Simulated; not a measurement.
**InSb: a line through a two-coordinate scan**

Aim: follow the energy of InSb (Imm2, No. 44; 2 atoms in the cell) along one coordinate, volume per atom, with the other held at stretch along c over the lengths across it = 1.128.

Method: DFT PBE, scalar-relativistic, plane waves, PAW.

2 further runs of the same task are left out: 2 set aside as unsound or not needed. Runs told in other sessions of the task aren't counted.

**1. Starting point**

The structure is orthorhombic, space group Imm2 (No. 44). The conventional cell has a = 5.582 Å, b = 6.123 Å, c = 3.304 Å, α = 90.00°, β = 90.00°, γ = 90.00°. Around In (site symmetry mm2) lie 6 Sb at 3.06 to 3.25 Å and 2 In at 3.30 Å. Sb (site symmetry mm2) is surrounded by 6 In at 3.06 to 3.25 Å and 2 Sb at 3.30 Å.

As a file:

```xyz
2
Lattice="-2.7911 3.0617 1.6522 2.7911 -3.0617 1.6522 2.7911 3.0617 -1.6522" Properties=species:S:1:pos:R:3 pbc="T T T"
In    0.0000    3.0617    0.4066
Sb    0.0000    0.0000    0.4167
```

It goes back to an entry of the Materials Project, which need not be the stable form.

This cell was relaxed beforehand with the same method: volume 28.24 Å³/atom, gap on the mesh none (metal).

**2. The scan**

The energy is mapped over volume and the cell's shape.

The axes are (1) volume per atom: 5 values from 24.85 to 31.63 Å³; (2) stretch along c over the lengths across it, relative to the relaxed cell: 5 values from 0.886 to 1.128.

Nothing else is relaxed (fractional coordinates fixed). Energies count from the relaxed crystal. Points are written as (first, second).

**3. Point (24.85 Å³, 1.128)**

The input, input.yaml:

```yaml
crystal:
  lattice:
    - [-2.5692433809, 2.8183971694, 1.7158190294]
    - [2.5692433809, -2.8183971694, 1.7158190294]
    - [2.5692433809, 2.8183971694, -1.7158190294]
  atoms:
    - { symbol: In, position: [0.6230638026, 0.1230638026, 0.5] }
    - { symbol: Sb, position: [0.1261101974, 0.1261101974, 0.0] }
basis:
  ecutwfc: 420
kpoints:
  mp_grid: { grid: [18, 18, 18] }
hamiltonian:
  xc: pbe
  pseudopotentials: { kind: paw, paw: { folder: soft_1 } }
scf:
  occupations: { method: gaussian, width: 0.15 }
output:
  forces: true
  stress: true
  eigenvalues: true
```

Started as:

```sh
$ dft run input.yaml --threads 2 --pin off --max-ram 4096MiB --backend cpu --events-out ev --progress --plain --runs-dir out
```

The program printed, shortened:

```text
Warning: RAYON_NUM_THREADS=2 ignored (pool sized by the plan → 2); use --threads N
[...]
Pseudopotentials: kind: paw
Pseudopotential: In, paw, valence charge 13, recommended cutoff 420 eV (normal), <dir>
Pseudopotential: Sb, paw, valence charge 15, recommended cutoff 420 eV (normal), <dir>
Functional definition: PBE
[...]
Crystal: 2 atoms, lattice volume = 49.698 Å³
Basis set: ecut = 420 eV, 961 PW (Γ), exchange–correlation on 60×60×60 points (8 copies of the dense FFT grid, shifted against one another)
Bands: 18, of which v1, the nominal top of the filled ones, is band 14 counted from 1 (13 counted from 0)
Symmetry: 4 space group operations
Space group: Imm2 (ITA 44), of the structure as read, at distance tolerance 3.7e-5 Å
k-points: 865 of 5832 (time reversal used)
[...]
SCF iter   1: F=—  HF=-12082.249905 eV  |F-HF|=—  |Δ(HF+E_count)|=         —  Δρ=1.86e-2  dr2=1.40e-1  ethr=3.10e-3  ⟨swp⟩=5.8  Hψ=81133  notcnv=0
[...]
SCF iter   7: F=-12082.225672 eV  HF=-12082.225672 eV  |F-HF|=7.09e-9  |Δ(HF+E_count)|=   1.13e-7  Δρ=7.76e-6  dr2=4.65e-8  ethr=3.57e-10  ⟨swp⟩=5.0  Hψ=75937  notcnv=0
[...]
SCF converged after 7 iterations
Free energy (F): -12082.225672 eV
[...]
E sigma→0 (E₀):  -12082.221348 eV
Entropy (-TS):   -0.008649 eV (-4.324 meV/atom)
Fermi energy:    12.053525 eV
[...]
--- Forces (eV/Å), atoms counted from 1 ---
  atom   1  In     0.00000000    -0.00000000     0.00163606
  atom   2  Sb    -0.00000000     0.00000000    -0.00163585
[...]
--- Stress (GPa, compression-positive) ---
        7.104521       0.000000       0.000000
        0.000000      16.523306      -0.000000
        0.000000      -0.000000       4.320087
  P = ⅓ Tr σ = 9.3160 GPa (93.160 kbar)
--- Band table (eV; the first three rows and the last of 865) ---
  k-point 0: bands = ["-17.0152", "-16.9717", "-16.9647", "-16.9597", "-16.9499", "-2.8477", "-2.7223", "-2.7001", "-2.6559", "-2.6408", "-0.1053", "10.2523", "10.3809", "10.6065", "15.0920", "15.8277", "19.2437", "19.3055"]
[...]
```

Wall time 62 s (2 threads of Arm Neoverse N1, shared host); peak memory 0.96 GiB.

Energy on the map's scale: 129 meV/atom.

**4. The run at (26.54 Å³, 1.128)**

Edit input.yaml of step 3 so:

```diff
@@ -2,5 +2,5 @@
   lattice:
-    - [-2.5692433809, 2.8183971694, 1.7158190294]
-    - [2.5692433809, -2.8183971694, 1.7158190294]
-    - [2.5692433809, 2.8183971694, -1.7158190294]
+    - [-2.6263480339, 2.8810395775, 1.7539552569]
+    - [2.6263480339, -2.8810395775, 1.7539552569]
+    - [2.6263480339, 2.8810395775, -1.7539552569]
   atoms:
```

Started as:

```sh
$ dft run input.yaml --threads 2 --pin off --max-ram 4096MiB --backend cpu --events-out ev --progress --plain --runs-dir out
```

The program printed, shortened:

```text
Warning: RAYON_NUM_THREADS=2 ignored (pool sized by the plan → 2); use --threads N
[...]
[... 4 set-up lines as earlier in the session ...]
[...]
Crystal: 2 atoms, lattice volume = 53.086 Å³
Basis set: ecut = 420 eV, 1033 PW (Γ), exchange–correlation on 60×60×60 points (8 copies of the dense FFT grid, shifted against one another)
Bands: 18, of which v1, the nominal top of the filled ones, is band 14 counted from 1 (13 counted from 0)
[... 1 set-up line as earlier in the session ...]
Space group: Imm2 (ITA 44), of the structure as read, at distance tolerance 3.8e-5 Å
k-points: 865 of 5832 (time reversal used)
[...]
SCF iter   1: F=—  HF=-12082.395672 eV  |F-HF|=—  |Δ(HF+E_count)|=         —  Δρ=1.75e-2  dr2=1.44e-1  ethr=3.10e-3  ⟨swp⟩=5.8  Hψ=80525  notcnv=0
[...]
SCF iter   7: F=-12082.366151 eV  HF=-12082.366151 eV  |F-HF|=1.01e-9  |Δ(HF+E_count)|=   3.42e-7  Δρ=8.58e-6  dr2=6.29e-8  ethr=3.57e-10  ⟨swp⟩=5.3  Hψ=73456  notcnv=0
[...]
SCF converged after 7 iterations
Free energy (F): -12082.366151 eV
[...]
E sigma→0 (E₀):  -12082.361569 eV
Entropy (-TS):   -0.009164 eV (-4.582 meV/atom)
Fermi energy:    10.973117 eV
[...]
--- Forces (eV/Å), atoms counted from 1 ---
  atom   1  In     0.00000000     0.00000000     0.00024092
  atom   2  Sb     0.00000000     0.00000000    -0.00024045
[...]
--- Stress (GPa, compression-positive) ---
        2.410910       0.000000       0.000000
        0.000000       9.816612       0.000000
        0.000000       0.000000       0.574972
  P = ⅓ Tr σ = 4.2675 GPa (42.675 kbar)
--- Band table (eV; the first three rows and the last of 865) ---
  k-point 0: bands = ["-18.0036", "-17.9666", "-17.9631", "-17.9484", "-17.9408", "-3.7878", "-3.6731", "-3.6604", "-3.6304", "-3.6154", "-0.6751", "9.2386", "9.3448", "9.4352", "13.7992", "14.8268", "17.8765", "17.9143"]
[...]
```

Wall time 66 s (2 threads of Arm Neoverse N1, shared host); peak memory 1 GiB.

Energy on the map's scale: 59 meV/atom.

**5. Grid point (28.24 Å³, 1.128)**

Edit input.yaml of step 4 so:

```diff
@@ -2,5 +2,5 @@
   lattice:
-    - [-2.6263480339, 2.8810395775, 1.7539552569]
-    - [2.6263480339, -2.8810395775, 1.7539552569]
-    - [2.6263480339, 2.8810395775, -1.7539552569]
+    - [-2.6810753783, 2.9410741361, 1.7905038453]
+    - [2.6810753783, -2.9410741361, 1.7905038453]
+    - [2.6810753783, 2.9410741361, -1.7905038453]
   atoms:
```

Started as:

```sh
$ dft run input.yaml --threads 2 --pin off --max-ram 4096MiB --backend cpu --events-out ev --progress --plain --runs-dir out
```

The program printed, shortened:

```text
Warning: RAYON_NUM_THREADS=2 ignored (pool sized by the plan → 2); use --threads N
[...]
[... 4 set-up lines as earlier in the session ...]
[...]
Crystal: 2 atoms, lattice volume = 56.474 Å³
Basis set: ecut = 420 eV, 1093 PW (Γ), exchange–correlation on 60×60×60 points (8 copies of the dense FFT grid, shifted against one another)
Bands: 18, of which v1, the nominal top of the filled ones, is band 14 counted from 1 (13 counted from 0)
[... 2 set-up lines as earlier in the session ...]
k-points: 865 of 5832 (time reversal used)
[...]
SCF iter   1: F=—  HF=-12082.450810 eV  |F-HF|=—  |Δ(HF+E_count)|=         —  Δρ=1.66e-2  dr2=1.48e-1  ethr=3.10e-3  ⟨swp⟩=5.8  Hψ=80002  notcnv=0
[...]
SCF iter   7: F=-12082.416836 eV  HF=-12082.416836 eV  |F-HF|=9.03e-9  |Δ(HF+E_count)|=   4.51e-7  Δρ=9.57e-6  dr2=8.32e-8  ethr=3.57e-10  ⟨swp⟩=7.4  Hψ=78047  notcnv=0
[...]
SCF converged after 7 iterations
Free energy (F): -12082.416836 eV
[...]
E sigma→0 (E₀):  -12082.411716 eV
Entropy (-TS):   -0.010240 eV (-5.120 meV/atom)
Fermi energy:    10.020580 eV
[...]
--- Forces (eV/Å), atoms counted from 1 ---
  atom   1  In     0.00000000    -0.00000000    -0.00086571
  atom   2  Sb    -0.00000000     0.00000000     0.00086637
[...]
--- Stress (GPa, compression-positive) ---
       -0.754767       0.000000       0.000000
        0.000000       4.994559      -0.000000
        0.000000      -0.000000      -2.030183
  P = ⅓ Tr σ = 0.7365 GPa (7.365 kbar)
--- Band table (eV; the first three rows and the last of 865) ---
  k-point 0: bands = ["-18.8825", "-18.8498", "-18.8495", "-18.8266", "-18.8210", "-4.6302", "-4.5239", "-4.5175", "-4.4996", "-4.4846", "-1.1831", "8.0348", "8.5453", "8.6039", "12.6582", "13.9486", "16.6500", "16.6795"]
[...]
```

Wall time 69 s (2 threads of Arm Neoverse N1, shared host); peak memory 1 GiB.

That is 33 meV/atom from the zero.

**6. Point (29.93 Å³, 1.128)**

Edit input.yaml of step 5 so:

```diff
@@ -2,5 +2,5 @@
   lattice:
-    - [-2.6810753783, 2.9410741361, 1.7905038453]
-    - [2.6810753783, -2.9410741361, 1.7905038453]
-    - [2.6810753783, 2.9410741361, -1.7905038453]
+    - [-2.7336485771, 2.9987456498, 1.8256138297]
+    - [2.7336485771, -2.9987456498, 1.8256138297]
+    - [2.7336485771, 2.9987456498, -1.8256138297]
   atoms:
```

Started as:

```sh
$ dft run input.yaml --threads 2 --pin off --max-ram 4096MiB --backend cpu --events-out ev --progress --plain --runs-dir out
```

The program printed, shortened:

```text
Warning: RAYON_NUM_THREADS=2 ignored (pool sized by the plan → 2); use --threads N
[...]
[... 4 set-up lines as earlier in the session ...]
[...]
Crystal: 2 atoms, lattice volume = 59.862 Å³
Basis set: ecut = 420 eV, 1173 PW (Γ), exchange–correlation on 60×60×60 points (8 copies of the dense FFT grid, shifted against one another)
Bands: 18, of which v1, the nominal top of the filled ones, is band 14 counted from 1 (13 counted from 0)
[... 1 set-up line as earlier in the session ...]
Space group: Imm2 (ITA 44), of the structure as read, at distance tolerance 3.9e-5 Å
k-points: 865 of 5832 (time reversal used)
[...]
SCF iter   1: F=—  HF=-12082.442567 eV  |F-HF|=—  |Δ(HF+E_count)|=         —  Δρ=1.59e-2  dr2=1.53e-1  ethr=3.10e-3  ⟨swp⟩=5.9  Hψ=79848  notcnv=0
[...]
SCF iter   8: F=-12082.404724 eV  HF=-12082.404724 eV  |F-HF|=6.37e-11  |Δ(HF+E_count)|=   3.98e-8  Δρ=1.62e-6  dr2=1.66e-9  ethr=3.57e-10  ⟨swp⟩=4.3  Hψ=51501  notcnv=0
[...]
SCF converged after 8 iterations
Free energy (F): -12082.404724 eV
[...]
E sigma→0 (E₀):  -12082.399121 eV
Entropy (-TS):   -0.011206 eV (-5.603 meV/atom)
Fermi energy:    9.172548 eV
[...]
--- Forces (eV/Å), atoms counted from 1 ---
  atom   1  In     0.00000000    -0.00000000    -0.00175511
  atom   2  Sb    -0.00000000     0.00000000     0.00175504
[...]
--- Stress (GPa, compression-positive) ---
       -2.866591       0.000000       0.000000
        0.000000       1.512529      -0.000000
        0.000000      -0.000000      -3.858008
  P = ⅓ Tr σ = -1.7374 GPa (-17.374 kbar)
--- Band table (eV; the first three rows and the last of 865) ---
  k-point 0: bands = ["-19.6694", "-19.6420", "-19.6392", "-19.6120", "-19.6081", "-5.3880", "-5.2884", "-5.2861", "-5.2785", "-5.2634", "-1.6406", "6.9694", "7.8359", "7.8672", "11.6439", "13.1719", "15.5454", "15.5769"]
[...]
```

Wall time 83 s (2 threads of Arm Neoverse N1, shared host); peak memory 1.1 GiB.

That is 39 meV/atom from the zero.

**7. Point (31.63 Å³, 1.128)**

Edit input.yaml of step 6 so:

```diff
@@ -2,5 +2,5 @@
   lattice:
-    - [-2.7336485771, 2.9987456498, 1.8256138297]
-    - [2.7336485771, -2.9987456498, 1.8256138297]
-    - [2.7336485771, 2.9987456498, -1.8256138297]
+    - [-2.7843064268, 3.0543160724, 1.8594446856]
+    - [2.7843064268, -3.0543160724, 1.8594446856]
+    - [2.7843064268, 3.0543160724, -1.8594446856]
   atoms:
```

Started as:

```sh
$ dft run input.yaml --threads 2 --pin off --max-ram 4096MiB --backend cpu --events-out ev --progress --plain --runs-dir out
```

The program printed, shortened:

```text
Warning: RAYON_NUM_THREADS=2 ignored (pool sized by the plan → 2); use --threads N
[...]
[... 4 set-up lines as earlier in the session ...]
[...]
Crystal: 2 atoms, lattice volume = 63.252 Å³
Basis set: ecut = 420 eV, 1261 PW (Γ), exchange–correlation on 64×64×64 points (8 copies of the dense FFT grid, shifted against one another)
Bands: 18, of which v1, the nominal top of the filled ones, is band 14 counted from 1 (13 counted from 0)
[... 1 set-up line as earlier in the session ...]
Space group: Imm2 (ITA 44), of the structure as read, at distance tolerance 4.0e-5 Å
k-points: 865 of 5832 (time reversal used)
[...]
SCF iter   1: F=—  HF=-12082.389522 eV  |F-HF|=—  |Δ(HF+E_count)|=         —  Δρ=1.53e-2  dr2=1.59e-1  ethr=3.10e-3  ⟨swp⟩=5.9  Hψ=79138  notcnv=0
[...]
SCF iter   8: F=-12082.348488 eV  HF=-12082.348488 eV  |F-HF|=4.58e-10  |Δ(HF+E_count)|=   5.40e-8  Δρ=1.51e-6  dr2=1.50e-9  ethr=3.57e-10  ⟨swp⟩=6.4  Hψ=67555  notcnv=0
[...]
SCF converged after 8 iterations
Free energy (F): -12082.348488 eV
[...]
E sigma→0 (E₀):  -12082.342491 eV
Entropy (-TS):   -0.011993 eV (-5.997 meV/atom)
Fermi energy:    8.414368 eV
[...]
--- Forces (eV/Å), atoms counted from 1 ---
  atom   1  In     0.00000000     0.00000000    -0.00248194
  atom   2  Sb     0.00000000     0.00000000     0.00248190
[...]
--- Stress (GPa, compression-positive) ---
       -4.293189       0.000000       0.000000
        0.000000      -1.023229       0.000000
        0.000000       0.000000      -5.111300
  P = ⅓ Tr σ = -3.4759 GPa (-34.759 kbar)
--- Band table (eV; the first three rows and the last of 865) ---
  k-point 0: bands = ["-20.3788", "-20.3561", "-20.3497", "-20.3196", "-20.3173", "-6.0748", "-5.9819", "-5.9810", "-5.9806", "-5.9668", "-2.0566", "6.0205", "7.2017", "7.2089", "10.7360", "12.4794", "14.5458", "14.5855"]
[...]
```

Wall time 81 s (2 threads of Arm Neoverse N1, shared host); peak memory 1.1 GiB.

On the map this point reads 67 meV/atom.

**8. Results**

| volume per atom (Å³) | step | energy (meV/atom) | slope (meV/atom per Å³) | pressure (GPa) |
| --- | --- | --- | --- | --- |
| 24.85 | 3 | 129 | −58 | 9.3 |
| 26.54 | 4 | 59 | −27 | 4.3 |
| 28.24 | 5 | 33 | −5 | 0.7 |
| 29.93 | 6 | 39 | 11 | −1.7 |
| 31.63 | 7 | 67 | 22 | −3.5 |

Energies count from the relaxed crystal. Slopes come from the forces (and the stress, where the cell changes), not from differences of energies.

What this shows: Of the points computed the energy is lowest at 28.24 Å³, 33 meV/atom from the zero. Energies and slopes round the minimum, fitted together, put the minimum at 28.686 Å³, with a curvature of about 9.8 meV/atom per (Å³)². V·d²E/dV² there is about 45 GPa, a bulk modulus under this line's constraint. The highest point computed, at 24.85 Å³, lies 96 meV/atom above the lowest. This is one cut through a surface in two coordinates; the map's lowest point lies off it. A rigid map gives upper bounds: relaxing the other coordinates can only lower a point. The runs treat Sb without spin-orbit coupling.
